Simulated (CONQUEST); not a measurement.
CdTe:

```
Te Cd
1.0
     4.53255    0.00000    0.00000
     0.00000    4.53255    0.00000
     0.00000    0.00000    6.41000
Te Cd
2 2
Direct
  0.49310 0.00097 0.74204
  0.99310 0.50097 0.24204
  0.49575 0.50158 0.50336
  0.99575 0.00158 0.00336
```

The cell isn't the ideal one: atoms moved at random, drawn with an rms of 0.05 Å.

Base run:

```yaml
Program: CONQUEST 1.3
Functional: PBE
Potentials_or_basis: PseudoDojo NC PBE, SZ, linear scaling with L range 16 bohr, grid cutoff 120 Ha
Occupations: none (density matrix without k points)
Spin: no spin polarisation
```

Its results: pressure 12.4 GPa; largest force 0.499 eV/Å.

Question: The run is repeated on the same cell with these changes: potentials or basis from PseudoDojo NC PBE, SZ, linear scaling with L range 16 bohr, grid cutoff 120 Ha to PseudoDojo NC PBE, SZ, linear scaling with L range 18 bohr, grid cutoff 120 Ha. What comes out?

Answer: Pressure 11.0 GPa; largest force 0.506 eV/Å.

Caveats: the atomic basis is small; the density matrix is cut off at a finite range, which raises the energy and shifts forces and pressure; the basis of atomic orbitals isn't converged, which shifts pressures, moduli and gaps.

Cost: of two timed runs behind this (PBE single point), the shorter needed 1.7 min of wall time and the longer 2.3 min, on one thread of Intel Xeon 6975P-C (Granite Rapids). Launch command: `OMP_NUM_THREADS=1 Conquest`. The hosts were shared with other jobs, which can slow a run.
